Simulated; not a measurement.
# ZnSiAs2: a relaxation, part 2 of 2

Aim: relax the cell and atoms of ZnSiAs2.

DFT PBE, scalar-relativistic, plane waves, PAW.

## 3. Full relaxation

The input, input.yaml:

```yaml
crystal:
  lattice:
    - [-2.8034814401, 2.8034814401, 5.4693400406]
    - [2.8034814401, -2.8034814401, 5.4693400406]
    - [2.8034814401, 2.8034814401, -5.4693400406]
  atoms:
    - { symbol: Zn, position: [0.0, 0.0, 0.0] }
    - { symbol: Zn, position: [0.75, 0.25, 0.5] }
    - { symbol: Si, position: [0.5, 0.5, 0.0] }
    - { symbol: Si, position: [0.25, 0.75, 0.5] }
    - { symbol: As, position: [0.875, 0.86220828, 0.48720828] }
    - { symbol: As, position: [0.13779172, 0.625, 0.01279172] }
    - { symbol: As, position: [0.61220828, 0.125, 0.98720828] }
    - { symbol: As, position: [0.375, 0.38779172, 0.51279172] }
basis:
  ecutwfc: 420
kpoints:
  mp_grid: { grid: [8, 8, 8] }
hamiltonian:
  xc: pbe
scf:
  occupations: { method: gaussian, width: 0.02 }
output:
  forces: true
  stress: true
  eigenvalues: true
relax:
  adjacent_minimum: "off"
  f_tol: 0.005
  max_steps: 80
  cell: { stress_tol: 0.05 }
```

On the command line:

```sh
$ dft run input.yaml --threads 4 --pin off --max-ram 9216MiB --backend cpu --events-out ev --progress --plain --runs-dir out
```

The log of the run:

```text
Warning: RAYON_NUM_THREADS=4 ignored (pool sized by the plan → 4); use --threads N
Engine: dft, aarch64-unknown-linux-gnu
Pseudopotentials: kind: paw
Pseudopotential: Zn, paw, valence charge 12, recommended cutoff 420 eV (normal), Zn.paw
Pseudopotential: Si, paw, valence charge 4, recommended cutoff 420 eV (normal), Si.paw
Pseudopotential: As, paw, valence charge 15, recommended cutoff 420 eV (normal), As.paw
Functional definition: PBE
  parameter kappa = 0.804
  parameter beta = 0.06672455060314922
  exchange = pbe_x(kappa = kappa, mu = beta*pi^2/3)
  correlation = pbe_c(beta = beta)
Crystal: 8 atoms, lattice volume = 171.945 Å³
Basis set: ecut = 420 eV, 3387 PW (Γ), exchange–correlation on 96×96×96 points (8 copies of the dense FFT grid, shifted against one another)
Bands: 56, of which v1, the nominal top of the filled ones, is band 46 counted from 1 (45 counted from 0)
Symmetry: 8 space group operations
Space group: I-42d (ITA 122), of the structure as read, at distance tolerance 5.6e-5 Å
k-points: 59 of 512 (time reversal used)
Non-local potential: Zn, projectors of the file, l = 0: 2, l = 1: 2, l = 2: 3, l = 3: 1
Non-local potential: Si, projectors of the file, l = 0: 2, l = 1: 2, l = 2: 2
Non-local potential: As, projectors of the file, l = 0: 2, l = 1: 2, l = 2: 3, l = 3: 1
PAW form: soft (Blöchl's): semilocal exchange-correlation on the pseudo side does not see the compensation charge
PAW one-centre angular grid: Zn, 590 points (default); XC on 64 Gauss nodes
PAW one-centre angular grid: Si, 110 points (default); XC on 64 Gauss nodes
PAW one-centre angular grid: As, 590 points (default); XC on 64 Gauss nodes
Initial density: superposition of atomic densities (neutral atoms: chi_scale 0, normalization atom), corrected by the library's trained network
Initial wavefunctions: pseudopotential atomic-orbital guess
Functional: x = pbe(κ = 0.804, μ = 0.2195149727645171), c = pbe(β = 0.06672455060314922)
SCF iter   1: F=—  HF=-27335.787476 eV  |F-HF|=—  |Δ(HF+E_count)|=         —  Δρ=1.08e-3  dr2=1.99e-3  ethr=1.77e-3  ⟨swp⟩=6.7  Hψ=13382  notcnv=0  defer=1
preconditioner: auto → Resta (q_TF=auto, 2.458 Å⁻¹)  ε∞=5.5  [insulator: Δε(μ)=1.130 eV  Ē_g=9.586 eV  σ=0.020 eV  W_gap=1.00  n_scr=36 (ndim 8)  ℏωp=20.4 eV  f_vac=0.028  D(μ)=0.00/eV (n_scr^D=0)  ε∞_Penn≈5.5]
SCF iter   2: F=—  HF=-27335.786558 eV  |F-HF|=—  |Δ(HF+E_count)|=   9.18e-4  Δρ=5.84e-4  dr2=5.83e-4  ethr=2.16e-6  ⟨swp⟩=2.1  Hψ=6788  notcnv=0  defer=160
SCF iter   3: F=—  HF=-27335.786664 eV  |F-HF|=—  |Δ(HF+E_count)|=   1.07e-4  Δρ=1.79e-4  dr2=5.13e-5  ethr=6.34e-7  ⟨swp⟩=2.0  Hψ=5790  notcnv=0  defer=160
SCF iter   4: F=—  HF=-27335.786576 eV  |F-HF|=—  |Δ(HF+E_count)|=   8.88e-5  Δρ=8.62e-5  dr2=1.71e-5  ethr=5.58e-8  ⟨swp⟩=2.0  Hψ=5790  notcnv=0  defer=160
SCF iter   5: F=—  HF=-27335.786580 eV  |F-HF|=—  |Δ(HF+E_count)|=   4.88e-6  Δρ=4.21e-5  dr2=2.36e-6  ethr=1.86e-8  ⟨swp⟩=2.0  Hψ=5790  notcnv=0  defer=160
SCF iter   6: F=—  HF=-27335.786583 eV  |F-HF|=—  |Δ(HF+E_count)|=   2.07e-6  Δρ=3.79e-5  dr2=1.91e-6  ethr=2.56e-9  ⟨swp⟩=2.0  Hψ=4606  notcnv=0  defer=160
SCF iter   7: F=-27335.786582 eV  HF=-27335.786582 eV  |F-HF|=8.94e-8  |Δ(HF+E_count)|=   5.05e-7  Δρ=7.57e-6  dr2=7.15e-8  ethr=1.09e-10  ⟨swp⟩=7.9  Hψ=15525  notcnv=0
SCF 1 converged in 7 iterations: F = -27335.786582 eV  dr2 = 7.15e-8
relax step   1: F+E_penalty+E_count = -27335.78658210 eV  Δ(F+E_penalty+E_count) = +0.000e0 eV  max|allowed force component| = 4.206e-2 eV/Å  Δτ_max = 0.0000 Å  P = +2.318 GPa  Ω = 171.945 Å³  (7 SCF iters, dr2 threshold 1.00e-7 eV, accepted)
Crystal: 8 atoms, lattice volume = 176.212 Å³
Basis set: ecut = 420 eV, 3459 PW (Γ), exchange–correlation on 96×96×96 points (8 copies of the dense FFT grid, shifted against one another)
Initial density: handed on by an earlier stage of this run
Initial wavefunctions: those handed on with the density
iter 1 solved again at ethr=2.89e-6 eV; its pass at ethr=3.10e-3 eV (dr2=2.66e-3 eV) is discarded
SCF iter   1: F=—  HF=-27335.822940 eV  |F-HF|=—  |Δ(HF+E_count)|=         —  Δρ=1.23e-3  dr2=2.58e-3  ethr=2.89e-6  ⟨swp⟩=2.9  Hψ=16701  notcnv=0
preconditioner: auto → Resta (q_TF=auto, 2.448 Å⁻¹)  ε∞=5.5  [insulator: Δε(μ)=0.952 eV  Ē_g=9.477 eV  σ=0.020 eV  W_gap=1.00  n_scr=36 (ndim 8)  ℏωp=20.2 eV  f_vac=0.036  D(μ)=0.00/eV (n_scr^D=0)  ε∞_Penn≈5.5]
SCF iter   2: F=—  HF=-27335.822657 eV  |F-HF|=—  |Δ(HF+E_count)|=   2.83e-4  Δρ=6.50e-4  dr2=9.48e-4  ethr=2.81e-6  ⟨swp⟩=2.0  Hψ=3866  notcnv=0
SCF iter   3: F=—  HF=-27335.822759 eV  |F-HF|=—  |Δ(HF+E_count)|=   1.02e-4  Δρ=5.91e-4  dr2=4.03e-4  ethr=1.03e-6  ⟨swp⟩=2.0  Hψ=4596  notcnv=0
SCF iter   4: F=—  HF=-27335.822578 eV  |F-HF|=—  |Δ(HF+E_count)|=   1.80e-4  Δρ=1.11e-4  dr2=2.80e-5  ethr=4.38e-7  ⟨swp⟩=2.0  Hψ=4607  notcnv=0
SCF iter   5: F=—  HF=-27335.822601 eV  |F-HF|=—  |Δ(HF+E_count)|=   2.29e-5  Δρ=3.04e-5  dr2=1.96e-6  ethr=3.04e-8  ⟨swp⟩=2.0  Hψ=4838  notcnv=0
SCF iter   6: F=-27335.822605 eV  HF=-27335.822604 eV  |F-HF|=4.02e-7  |Δ(HF+E_count)|=   2.95e-6  Δρ=1.21e-5  dr2=2.25e-7  ethr=8.70e-10  ⟨swp⟩=6.0  Hψ=14475  notcnv=0
SCF 2 converged in 6 iterations: F = -27335.822605 eV  dr2 = 2.25e-7
relax step   2: F+E_penalty+E_count = -27335.82260457 eV  Δ(F+E_penalty+E_count) = -3.602e-2 eV  max|allowed force component| = 1.098e-2 eV/Å  Δτ_max = 0.0005 Å  P = +0.509 GPa  Ω = 176.212 Å³  energy of the carried Pulay correction = -1.041e-3 eV  (6 SCF iters, dr2 threshold 8.00e-7 eV, accepted)
Crystal: 8 atoms, lattice volume = 177.445 Å³
Basis set: ecut = 420 eV, 3507 PW (Γ), exchange–correlation on 96×96×96 points (8 copies of the dense FFT grid, shifted against one another)
iter 1 solved again at ethr=2.66e-7 eV; its pass at ethr=3.10e-3 eV (dr2=2.45e-4 eV) is discarded
SCF iter   1: F=—  HF=-27335.824402 eV  |F-HF|=—  |Δ(HF+E_count)|=         —  Δρ=3.38e-4  dr2=2.00e-4  ethr=2.66e-7  ⟨swp⟩=3.0  Hψ=14412  notcnv=0
preconditioner: auto → Resta (q_TF=auto, 2.445 Å⁻¹)  ε∞=5.5  [insulator: Δε(μ)=0.893 eV  Ē_g=9.441 eV  σ=0.020 eV  W_gap=1.00  n_scr=36 (ndim 8)  ℏωp=20.1 eV  f_vac=0.034  D(μ)=0.00/eV (n_scr^D=0)  ε∞_Penn≈5.5]
SCF iter   2: F=—  HF=-27335.824383 eV  |F-HF|=—  |Δ(HF+E_count)|=   1.96e-5  Δρ=1.86e-4  dr2=7.89e-5  ethr=2.18e-7  ⟨swp⟩=2.0  Hψ=3810  notcnv=0
SCF iter   3: F=—  HF=-27335.824393 eV  |F-HF|=—  |Δ(HF+E_count)|=   1.06e-5  Δρ=1.55e-4  dr2=2.68e-5  ethr=8.58e-8  ⟨swp⟩=2.0  Hψ=4600  notcnv=0
SCF iter   4: F=—  HF=-27335.824383 eV  |F-HF|=—  |Δ(HF+E_count)|=   1.00e-5  Δρ=3.57e-5  dr2=2.44e-6  ethr=2.91e-8  ⟨swp⟩=2.0  Hψ=4654  notcnv=0
SCF iter   5: F=-27335.824385 eV  HF=-27335.824385 eV  |F-HF|=3.25e-7  |Δ(HF+E_count)|=   1.63e-6  Δρ=1.19e-5  dr2=3.14e-7  ethr=7.60e-10  ⟨swp⟩=6.3  Hψ=14287  notcnv=0
SCF 3 converged in 5 iterations: F = -27335.824385 eV  dr2 = 3.14e-7
relax step   3: F+E_penalty+E_count = -27335.82438523 eV  Δ(F+E_penalty+E_count) = -1.781e-3 eV  max|allowed force component| = 1.444e-3 eV/Å  Δτ_max = 0.0001 Å  P = +0.027 GPa  Ω = 177.445 Å³  energy of the carried Pulay correction = -1.337e-3 eV  (5 SCF iters, dr2 threshold 6.99e-7 eV, accepted)
Initial wavefunctions: pseudopotential atomic-orbital guess (no wavefunctions were taken with the density)
iter 1 solved again at ethr=6.71e-8 eV; its pass at ethr=3.10e-3 eV (dr2=6.17e-5 eV) is discarded
SCF iter   1: F=—  HF=-27335.824266 eV  |F-HF|=—  |Δ(HF+E_count)|=         —  Δρ=2.13e-4  dr2=2.34e-6  ethr=6.71e-8  ⟨swp⟩=3.1  Hψ=21278  notcnv=0
preconditioner: auto → Resta (q_TF=auto, 2.445 Å⁻¹)  ε∞=5.5  [insulator: Δε(μ)=0.892 eV  Ē_g=9.439 eV  σ=0.020 eV  W_gap=1.00  n_scr=36 (ndim 8)  ℏωp=20.1 eV  f_vac=0.033  D(μ)=0.00/eV (n_scr^D=0)  ε∞_Penn≈5.5]
SCF iter   2: F=—  HF=-27335.825386 eV  |F-HF|=—  |Δ(HF+E_count)|=   1.12e-3  Δρ=1.15e-4  dr2=2.05e-6  ethr=2.55e-9  ⟨swp⟩=2.0  Hψ=4824  notcnv=0
SCF iter   3: F=—  HF=-27335.825724 eV  |F-HF|=—  |Δ(HF+E_count)|=   3.37e-4  Δρ=3.90e-5  dr2=1.56e-7  ethr=2.22e-9  ⟨swp⟩=2.0  Hψ=4551  notcnv=0
SCF iter   4: F=—  HF=-27335.825773 eV  |F-HF|=—  |Δ(HF+E_count)|=   4.92e-5  Δρ=3.26e-6  dr2=2.03e-8  ethr=1.70e-10  ⟨swp⟩=2.0  Hψ=4838  notcnv=0
SCF iter   5: F=—  HF=-27335.825773 eV  |F-HF|=—  |Δ(HF+E_count)|=   1.21e-7  Δρ=1.51e-6  dr2=5.44e-9  ethr=2.21e-11  ⟨swp⟩=2.0  Hψ=4838  notcnv=0
SCF iter   6: F=—  HF=-27335.825773 eV  |F-HF|=—  |Δ(HF+E_count)|=   8.79e-9  Δρ=6.25e-7  dr2=8.54e-10  ethr=5.91e-12  ⟨swp⟩=2.0  Hψ=6018  notcnv=0
SCF iter   7: F=—  HF=-27335.825773 eV  |F-HF|=—  |Δ(HF+E_count)|=   5.16e-9  Δρ=3.11e-7  dr2=6.42e-11  ethr=1.00e-12  ⟨swp⟩=3.0  Hψ=14201  notcnv=0
SCF iter   8: F=-27335.825773 eV  HF=-27335.825773 eV  |F-HF|=6.18e-11  |Δ(HF+E_count)|=  4.80e-10  Δρ=7.05e-8  dr2=9.11e-12  ethr=1.00e-12  ⟨swp⟩=4.0  Hψ=11655  notcnv=0
SCF 4 converged in 8 iterations: F = -27335.825773 eV  dr2 = 9.11e-12
relax step   4: F+E_penalty+E_count = -27335.82577287 eV  Δ(F+E_penalty+E_count) = -1.388e-3 eV  max|allowed force component| = 1.373e-3 eV/Å  Δτ_max = 0.0000 Å  P = +0.031 GPa  Ω = 177.445 Å³  stress off target by 3.77e-2 GPa  SCF on the basis re-selected at this cell (its energy is not comparable with the rows above)  (8 SCF iters)
basis re-selected at this cell: Δ(F+E_penalty+E_count) = -1.388e-3 eV, ΔP = +0.004 GPa vs the last step (what re-selecting the basis moved, of the pressure what is left beyond the Pulay correction that the steps carried, after the strain that the cell walked since its last selection, with what the two solves' SCF thresholds leave and, on support functions, any second-order correction that the steps lacked; it is no measure of the basis error at this ecutwfc). This SCF's stress stands 3.77e-2 GPa from its target on what of the cell is left free (relax.cell.stress_tol is 5.00e-2 GPa) and its largest allowed force component is 1.37e-3 eV/Å (relax.f_tol is 5.00e-3 eV/Å): within both
SCF converged after 8 iterations
Free energy (F): -27335.825773 eV
Harris-Foulkes:  -27335.825773 eV  (|F-HF|=6.18e-11)
Internal energy: -27335.825773 eV  (E = F + TS)
E sigma→0 (E₀):  -27335.825773 eV
Fermi energy:    7.991152 eV
--- Per-component energies (eV) ---
  E_band       = -1019.394251
  E_kinetic    = 754.327240
  E_local      = -11880.546332  (includes V_loc(G=0)·N_el)
  E_nonlocal   = -1406.802135
  E_hartree    = 5947.188550
  E_xc         = -701.408578
  E_vxc        = -514.188911  (∫ρ·V_xc dr)
  E_paw        = -12019.462440  (= ΣΔE_a)
  E_vpaw       = 133.439261  (= ΣTr[D̂ρ^β])
  E_aug_tail   = -0.000670  (compensation charges beyond the density's cutoff)
  E_ewald      = -8029.121408
  E_smearing   = -0.000000  (= −TS)
  E_closure    = 0.000000  (closes the sum)
  Σ components = -27335.825773   (vs F -27335.825773, Δ=0.00e0)
--- Forces (eV/Å), atoms counted from 1 ---
  atom   1  Zn     0.00000000     0.00000000     0.00000000
  atom   2  Zn     0.00000000    -0.00000000     0.00000000
  atom   3  Si     0.00000000     0.00000000     0.00000000
  atom   4  Si     0.00000000    -0.00000000     0.00000000
  atom   5  As    -0.00137268     0.00000000     0.00000000
  atom   6  As    -0.00000000     0.00137268     0.00000000
  atom   7  As    -0.00000000    -0.00137268     0.00000000
  atom   8  As     0.00137268     0.00000000     0.00000000
  max |Σ_I F_I| component: 8.45e-17 eV/Å
--- Stress (GPa, compression-positive) ---
        0.028347      -0.000000       0.000000
       -0.000000       0.028347      -0.000000
       -0.000000      -0.000000       0.037662
  P = ⅓ Tr σ = 0.0315 GPa (0.315 kbar)
--- Band table (eV; the first three rows and the last of 59) ---
  k-point 0: bands = ["-27.6637", "-27.6625", "-27.6623", "-27.6623", "-27.6617", "-27.6616", "-27.6608", "-27.6608", "-27.6063", "-27.6055", "-27.6053", "-27.6053", "-27.5822", "-27.5817", "-27.5806", "-27.5806", "-27.5688", "-27.5687", "-27.5686", "-27.5686", "-5.3864", "-3.0694", "-3.0694", "-3.0548", "-0.8777", "0.6776", "0.7106", "0.7106", "0.7550", "0.8271", "0.8336", "0.8415", "0.9271", "0.9271", "0.9338", "1.1665", "2.8144", "3.4843", "3.4843", "3.7232", "4.0924", "5.2307", "5.2307", "7.4097", "7.4097", "7.5452", "8.4371", "8.7547", "9.2738", "10.4708", "10.4708", "10.7399", "12.2798", "12.2798", "12.3288", "12.5958"]
  k-point 1: bands = ["-27.6636", "-27.6625", "-27.6623", "-27.6622", "-27.6617", "-27.6616", "-27.6609", "-27.6608", "-27.6062", "-27.6055", "-27.6054", "-27.6054", "-27.5821", "-27.5816", "-27.5807", "-27.5807", "-27.5688", "-27.5687", "-27.5686", "-27.5685", "-5.2913", "-3.2198", "-3.1603", "-3.0589", "-0.7386", "0.6133", "0.6845", "0.7101", "0.7647", "0.8028", "0.8195", "0.8504", "0.8793", "0.9444", "0.9507", "1.2834", "2.7793", "3.4741", "3.4882", "4.0553", "4.1231", "5.1541", "5.3997", "6.2404", "7.1520", "7.3609", "9.0268", "9.2695", "10.0034", "10.4440", "10.6261", "11.1871", "11.6135", "11.8475", "12.3241", "12.7667"]
  k-point 2: bands = ["-27.6633", "-27.6626", "-27.6623", "-27.6621", "-27.6616", "-27.6616", "-27.6610", "-27.6610", "-27.6061", "-27.6055", "-27.6054", "-27.6054", "-27.5818", "-27.5815", "-27.5809", "-27.5808", "-27.5689", "-27.5688", "-27.5685", "-27.5685", "-5.0212", "-3.5360", "-3.3485", "-3.1149", "-0.4224", "0.4896", "0.6905", "0.7083", "0.7716", "0.7879", "0.8056", "0.8419", "0.8647", "0.9218", "0.9730", "1.2502", "2.5583", "3.3400", "4.0276", "4.3633", "4.5408", "4.7965", "5.5833", "5.9812", "6.3760", "7.2166", "9.3487", "9.6532", "10.1749", "10.8989", "11.1875", "11.2561", "11.8670", "11.8981", "12.2505", "12.7212"]
  k-point 58: bands = ["-27.6637", "-27.6637", "-27.6616", "-27.6616", "-27.6615", "-27.6615", "-27.6611", "-27.6611", "-27.6059", "-27.6059", "-27.6053", "-27.6053", "-27.5819", "-27.5819", "-27.5806", "-27.5806", "-27.5687", "-27.5687", "-27.5686", "-27.5686", "-4.5440", "-4.5440", "-3.0966", "-3.0966", "0.1718", "0.1718", "0.7389", "0.7389", "0.7464", "0.7464", "0.8267", "0.8267", "0.8636", "0.8636", "1.0926", "1.0926", "3.7101", "3.7101", "4.0983", "4.0983", "5.1330", "5.1330", "5.6636", "5.6636", "6.4009", "6.4009", "8.9136", "8.9136", "9.0513", "9.0513", "9.8988", "9.8988", "10.9156", "10.9156", "13.5493", "13.5493"]
--- Relaxed structure (3 steps of the walk, 3 accepted, 1 SCFs on fresh bases) ---
  F+E_penalty+E_count = -27335.82577287 eV   max|allowed force component| = 1.373e-3 eV/Å   (the final SCF, on the basis selected at the relaxed cell)
  cell:  # Å, volume = 177.4453 Å³
    - [-2.834181532621583, 2.834181532621583, 5.522672226827711]
    - [2.834181532621583, -2.834181532621583, 5.522672226827711]
    - [2.834181532621583, 2.834181532621583, -5.522672226827711]
  atoms:
    - { symbol: Zn, position: [-3.0213609947258123e-22, 9.064082984165837e-22, 6.042721989440285e-22] }
    - { symbol: Zn, position: [0.75, 0.25000000000000006, 0.5] }
    - { symbol: Si, position: [0.5, 0.5, 6.042721989438799e-22] }
    - { symbol: Si, position: [0.25000000000000006, 0.75, 0.5] }
    - { symbol: As, position: [0.875, 0.862142790853923, 0.487142790853923] }
    - { symbol: As, position: [0.13785720914607708, 0.625, 0.01285720914607702] }
    - { symbol: As, position: [0.612142790853923, 0.125, 0.987142790853923] }
    - { symbol: As, position: [0.375, 0.387857209146077, 0.512857209146077] }
```

Run time: 52 s. Hardware: 4 threads of Arm Neoverse V2, shared host; peak memory 0.84 GiB.

Step by step:

```
step  E - E(step 1) (eV/cell)  largest force component (eV/Å)  pressure (GPa)  volume (Å³)
   1                   0.0000                          0.0421            2.32       171.95
   2                  -0.0360                          0.0110            0.51       176.21
   3                  -0.0378                          0.0014            0.03       177.45
   4                  -0.0392                          0.0014            0.03       177.45
```

Step 1 is the start. Step 4 repeats the geometry before it on a plane-wave basis chosen anew for that cell, so its energy need not be comparable with the rows above.

Lengths and angles in the start's conventional setting:

|  | before | after | change |
| --- | --- | --- | --- |
| a (Å) | 5.607 | 5.668 | +1.1 % |
| b (Å) | 5.607 | 5.668 | +1.1 % |
| c (Å) | 10.939 | 11.045 | +1.0 % |
| volume (Å³/atom) | 21.49 | 22.18 | +3.2 % |
| shortest distance (Å) | 2.367 | 2.392 | +1.0 % |
| space group (0.01 Å) | I-42d | I-42d | same |

The run keeps the 8 symmetry operations of the start, so it could not have lowered the symmetry.

## 4. Outcome

The summary covers parts 1 to 2. Changes of volume or cell count from the first structure of part 1.

```
                                                               quantity                                                                       value
                                            relaxed cell (conventional)  a = 5.668 Å, b = 5.668 Å, c = 11.045 Å, α = 90.00°, β = 90.00°, γ = 90.00°
                                                   space group (0.01 Å)                                                             I-42d (No. 122)
                                                                 volume                                                               22.18 Å³/atom
formation energy (elements from runs with the same settings, not shown)                                                               -0.20 eV/atom
                                                        gap on the mesh                                                                     0.89 eV
```

**Reading.** The relaxed volume is 3.2 % larger than at the start. A measured lattice constant a of ZnSiAs2 is 5.606 Å (300 K; a printed reference work, data compilation, original work of 1975); the calculated 5.668 Å misses it by +1.1 %. Against the measured lattice constant c of ZnSiAs2, 10.886 Å (300 K; a printed reference work, data compilation, original work of 1975), the calculated 11.045 Å is off by +1.5 %. That is the cell relaxed with PBE, without thermal expansion or zero-point motion.

The gaps are Kohn-Sham values of a semilocal functional, not quasiparticle or optical gaps. Such gaps usually fall short of the measured ones.
